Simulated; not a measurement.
Single points with PBE, PAW, spin-restricted, at the geometries given.

Question: Rank them by band gap on the k mesh, smallest first (a metal counts as zero).
A.
Cs2LiGaF6 (420 eV, 5×5×5 mesh on the cell that ran, as a rule the primitive one, gaussian 0.0392 eV)
```cif
data_structure
_symmetry_space_group_name_H-M 'P-3m1'
_symmetry_Int_Tables_number 164
_cell_length_a 6.2335
_cell_length_b 6.2335
_cell_length_c 5.0734
_cell_angle_alpha 90.000
_cell_angle_beta 90.000
_cell_angle_gamma 120.000
_cell_volume 170.72
loop_
_atom_site_label
_atom_site_type_symbol
_atom_site_symmetry_multiplicity
_atom_site_Wyckoff_symbol
_atom_site_fract_x
_atom_site_fract_y
_atom_site_fract_z
_atom_site_occupancy
Li1 Li 1 b 0.00000 0.00000 0.50000 1
Cs1 Cs 2 d 0.66667 0.33333 0.26990 1
F1 F 6 i 0.27800 0.13900 0.76180 1
Ga1 Ga 1 a 0.00000 0.00000 0.00000 1
```
B.
GeRh (420 eV, 5×6×10 mesh on the cell that ran, as a rule the primitive one, fermi-dirac 0.0791 eV)
```cif
data_structure
_symmetry_space_group_name_H-M 'Pnma'
_symmetry_Int_Tables_number 62
_cell_length_a 5.6586
_cell_length_b 3.2264
_cell_length_c 6.4329
_cell_angle_alpha 90.000
_cell_angle_beta 90.000
_cell_angle_gamma 90.000
_cell_volume 117.44
loop_
_atom_site_label
_atom_site_type_symbol
_atom_site_symmetry_multiplicity
_atom_site_Wyckoff_symbol
_atom_site_fract_x
_atom_site_fract_y
_atom_site_fract_z
_atom_site_occupancy
Rh1 Rh 4 c 0.99300 0.75000 0.20200 1
Ge1 Ge 4 c 0.80900 0.75000 0.56400 1
```
C.
GaAgSe2 (420 eV, 5×5×5 mesh on the cell that ran, as a rule the primitive one, fermi-dirac 0.0675 eV)
Space group I-42d (No. 122). a = 5.973 Å, b = 5.973 Å, c = 10.880 Å, α = 90.00°, β = 90.00°, γ = 90.00°
```json
{"atom": "Ag", "site": "4a", "symmetry": "-4..", "x": "0.0000", "y": "0.0000", "z": "0.0000"}
{"atom": "Ga", "site": "4b", "symmetry": "-4..", "x": "0.5000", "y": "0.5000", "z": "0.0000"}
{"atom": "Se", "site": "8d", "symmetry": ".2.", "x": "0.7700", "y": "0.7500", "z": "0.6250"}
```

Answer: B (metal), C (0.24 eV), A (6.34 eV).

Origins: GeRh, a database entry at a rescaled volume; GaAgSe2, a database entry at a rescaled volume; Cs2LiGaF6, a database entry at a rescaled volume.

Timing: 3 timed runs behind this (inputs of 8 to 10 atoms) took 83 s to 2.7 min of wall time each, on one thread (processor not recorded). The program was a development build.
